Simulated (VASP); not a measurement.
Crystal: TaF3.

```xyz
4
Lattice="3.9012 0.0000 0.0000 0.0000 3.9012 0.0000 0.0000 0.0000 3.9012" Properties=species:S:1:pos:R:3 pbc="T T T"
Ta    0.0000    0.0000    0.0000
F     0.0000    0.0000    1.9506
F     0.0000    1.9506    0.0000
F     1.9506    0.0000    0.0000
```

- Program: VASP 6.6.1
- Task: relaxation of cell and atoms
- Functional: vdW-DF-cx
- Potentials or basis: VASP PAW PBE potentials, release 64 (Ta_pv, F)
- Cutoff: 600 eV
- k mesh: 7 × 7 × 7
- Occupations: fermi-dirac, width 0.05 eV
- Spin: no spin polarisation

At the start: pressure 23.0 GPa; volume 14.84 Å³/atom.

How do energy, volume and symmetry change on relaxing?

Over 4 steps the energy falls by 146.4 meV/atom and the volume is 17.18 Å³/atom (+15.7 %); space group Pm-3m (No. 221, to 0.05 Å).

Step by step:
| step | energy change (eV) | largest force (eV/Å) | pressure (GPa) | volume (Å³) |
| --- | --- | --- | --- | --- |
| 1 | 0.0000 | 0.0000 | 22.98 | 59.37 |
| 2 | -0.1167 | 0.0000 | -12.14 | 79.61 |
| 3 | -0.5853 | 0.0000 | -0.34 | 68.92 |
| 4 | -0.5855 | 0.0000 | -0.01 | 68.72 |

Final structure:
```yaml
crystal:
  lattice:
    - [4.09610, 0.00000, 0.00000]
    - [0.00000, 4.09610, 0.00000]
    - [0.00000, 0.00000, 4.09610]
  atoms:
    - { symbol: Ta, position: [0.00000, 0.00000, 0.00000] }
    - { symbol: F, position: [0.00000, 0.00000, 0.50000] }
    - { symbol: F, position: [0.00000, 0.50000, 0.00000] }
    - { symbol: F, position: [0.50000, 0.00000, 0.00000] }
```

Caveat: the volume moved by over 15 % at a fixed basis, so the end points are rough; the PAW data sets were made with another functional, which shifts forces and pressure a little; the volume moved by +16 % from the deposited cell, more than functionals usually miss.

Timing: the vdW-DF-cx cell relaxation behind this (4 atoms in its input) took 3.9 min of wall time on one MPI rank of Intel Xeon Platinum 8488C (Sapphire Rapids). Launch command: `mpirun -np 1 vasp_std > vasp.out`. The host was shared with other jobs, which can slow a run.
